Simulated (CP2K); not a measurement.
# How the settings of CP2K move a run on HgSe

Simulated with CP2K 2026.2. This is a test of settings. The cell began as a measured structure and was relaxed with r2SCAN in plane waves (unnamed code). All runs are without spin polarisation.

The symmetry is F-43m (No. 216, cubic); conventional cell a = 6.185 Å, 29.58 Å³ an atom. Hg has 4 Se at 2.68 Å; Se has 4 Hg at 2.68 Å.

The base run uses PBE in the DZVP-MOLOPT-SR basis.

```
&GLOBAL
 PROJECT run
 RUN_TYPE ENERGY_FORCE
 PRINT_LEVEL LOW
&END GLOBAL
&FORCE_EVAL
 METHOD QS
 STRESS_TENSOR ANALYTICAL
 &DFT
  BASIS_SET_FILE_NAME BASIS_MOLOPT
  POTENTIAL_FILE_NAME GTH_POTENTIALS
  &QS
   EXTRAPOLATION USE_GUESS
  &END QS
  &MGRID
   CUTOFF 350
   REL_CUTOFF 50
  &END MGRID
  &XC
   &XC_FUNCTIONAL PBE
   &END XC_FUNCTIONAL
  &END XC
  &KPOINTS
   SCHEME MONKHORST-PACK 5 5 5
   SYMMETRY F
   FULL_GRID F
  &END KPOINTS
  &SCF
   ADDED_MOS 8
   EPS_SCF 1e-6
   MAX_SCF 80
   &DIAGONALIZATION
   &END DIAGONALIZATION
   &MIXING
    METHOD BROYDEN_MIXING
    ALPHA 0.3
   &END MIXING
   &SMEAR
    METHOD FERMI_DIRAC
    ELECTRONIC_TEMPERATURE [K] 232
   &END SMEAR
   &PRINT
    &ITERATION_INFO
    &END ITERATION_INFO
   &END PRINT
  &END SCF
  &PRINT
   &BAND_STRUCTURE
    FILE_NAME bands.bs
    ADDED_MOS 6
    &KPOINT_SET
     UNITS B_VECTOR
     SPECIAL_POINT 0.00000000 0.00000000 0.00000000
     NPOINTS 0
    &END KPOINT_SET
    &KPOINT_SET
     UNITS B_VECTOR
     SPECIAL_POINT -0.50000000 -0.50000000 0.00000000
     NPOINTS 0
    &END KPOINT_SET
    &KPOINT_SET
     UNITS B_VECTOR
     SPECIAL_POINT -0.37500000 -0.37500000 0.25000000
     NPOINTS 0
    &END KPOINT_SET
    &KPOINT_SET
     UNITS B_VECTOR
     SPECIAL_POINT -0.37500000 0.00000000 0.37500000
     NPOINTS 0
    &END KPOINT_SET
    &KPOINT_SET
     UNITS B_VECTOR
     SPECIAL_POINT 0.00000000 0.00000000 0.50000000
     NPOINTS 0
    &END KPOINT_SET
    &KPOINT_SET
     UNITS B_VECTOR
     SPECIAL_POINT -0.50000000 -0.25000000 0.25000000
     NPOINTS 0
    &END KPOINT_SET
   &END BAND_STRUCTURE
  &END PRINT
 &END DFT
 &SUBSYS
  &CELL
   A 4.37370245 0.00000000 0.00000000
   B 2.18685122 3.78773743 0.00000000
   C 2.18685122 1.26257914 3.57111309
  &END CELL
  &COORD
   SCALED
   Hg -0.00000000 0.00000000 0.00000000
   Se 0.25000000 0.25000000 0.25000000
  &END COORD
  &KIND Hg
   BASIS_SET DZVP-MOLOPT-SR-GTH
   POTENTIAL GTH-PBE
  &END KIND
  &KIND Se
   BASIS_SET DZVP-MOLOPT-SR-GTH
   POTENTIAL GTH-PBE
  &END KIND
 &END SUBSYS
 &PRINT
  &STRESS_TENSOR
  &END STRESS_TENSOR
  &FORCES
  &END FORCES
 &END PRINT
&END FORCE_EVAL
```

Command: `cp2k.psmp -i run.inp`. It took 16 s on 2 threads of Arm Neoverse N1, on a shared host, peak memory 0.25 GiB.

It converged with no gap at the points read and a pressure of 2.40 GPa (positive in compression). Pressures on CP2K's grid carry noise of some tenths of a GPa.

Each further run moved one setting: CUTOFF (density grid cutoff in Ry); XC_FUNCTIONAL (functional, with the PBE potentials kept); REL_CUTOFF (grid cutoff relative to the Gaussians, in Ry); KPOINTS (Monkhorst-Pack mesh); ALPHA (mixing weight). Changes are from the base run, which isn't itself converged in every setting; energies of another Hamiltonian, functional, basis or charge aren't compared, and those at a high electronic temperature are mostly its entropy term. CP2K's gap is over the listed points.

```csv
setting,how it ended,gap change (eV),energy change (meV/atom),pressure change (GPa),time (s)
CUTOFF = 200,converged,0.00,0.1,0.00,16
XC_FUNCTIONAL = OLYP,converged,0.00,–,1.22,16
REL_CUTOFF = 30,converged,0.00,-0.2,0.01,13
KPOINTS = 7x7x7,converged,0.00,-8.3,-0.10,23
ALPHA = 0.05,converged,0.00,0.0,0.00,15
CUTOFF = 30 (poor on purpose),converged,0.00,-289.7,2.61,12
```

CUTOFF = 200 changes nothing that matters here. REL_CUTOFF = 30 changes nothing that matters here. ALPHA = 0.05 changes nothing that matters here.

Spin-orbit coupling is left out; in compounds of Pb, Bi, Tl or Hg it can lower a gap by up to about 1 eV, split its edges or invert the bands.
